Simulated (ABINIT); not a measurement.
Crystal: ScF3.

```
CELL_PARAMETERS angstrom
4.01245 0.00000 0.00000
0.00000 4.01245 0.00000
0.00000 0.00000 4.01245
ATOMIC_POSITIONS crystal
Sc 0.00000 0.00000 0.00000
F 0.00000 0.00000 0.50000
F 0.00000 0.50000 0.00000
F 0.50000 0.00000 0.00000
```

* Program: ABINIT 10.8.3 (patched build)
* Task: relaxation of cell and atoms
* Functional: LDA
* Potentials or basis: PseudoDojo NC SR LDA v0.4.1 standard
* Cutoff: 1143 eV
* k mesh: 5 × 5 × 5
* Occupations: fermi-dirac, width 0.05 eV
* Spin: no spin polarisation

At the start: pressure -3.2 GPa; volume 16.15 Å³/atom.

Q: Where does the relaxation end?

A: Over 4 steps the energy falls by 5.1 meV/atom and the volume is 15.65 Å³/atom (-3.1 %); space group Pm-3m (No. 221, to 0.05 Å).

Step by step:
| step | energy change (eV) | largest force (eV/Å) | pressure (GPa) | volume (Å³) |
| --- | --- | --- | --- | --- |
| 1 | 0.0000 | 0.0000 | -3.15 | 64.60 |
| 2 | -0.0105 | 0.0000 | -2.24 | 63.98 |
| 3 | -0.0204 | 0.0000 | 0.11 | 62.52 |
| 4 | -0.0204 | 0.0000 | 0.00 | 62.59 |

Final structure:
```
Sc F
1.0
     3.97038    0.00000    0.00000
     0.00000    3.97038    0.00000
     0.00000    0.00000    3.97038
Sc F
1 3
Direct
  0.00000 0.00000 0.00000
  0.00000 0.00000 0.50000
  0.00000 0.50000 0.00000
  0.50000 0.00000 0.00000
```

Time and hardware: the LDA cell relaxation behind this (4 atoms in its input) took 58 s on 4 MPI ranks of Intel Xeon 6975P-C (Granite Rapids). Launch command: `mpirun --bind-to none -np 4 abinit run.abi > log 2>&1`. The host was shared, so the time is rough.
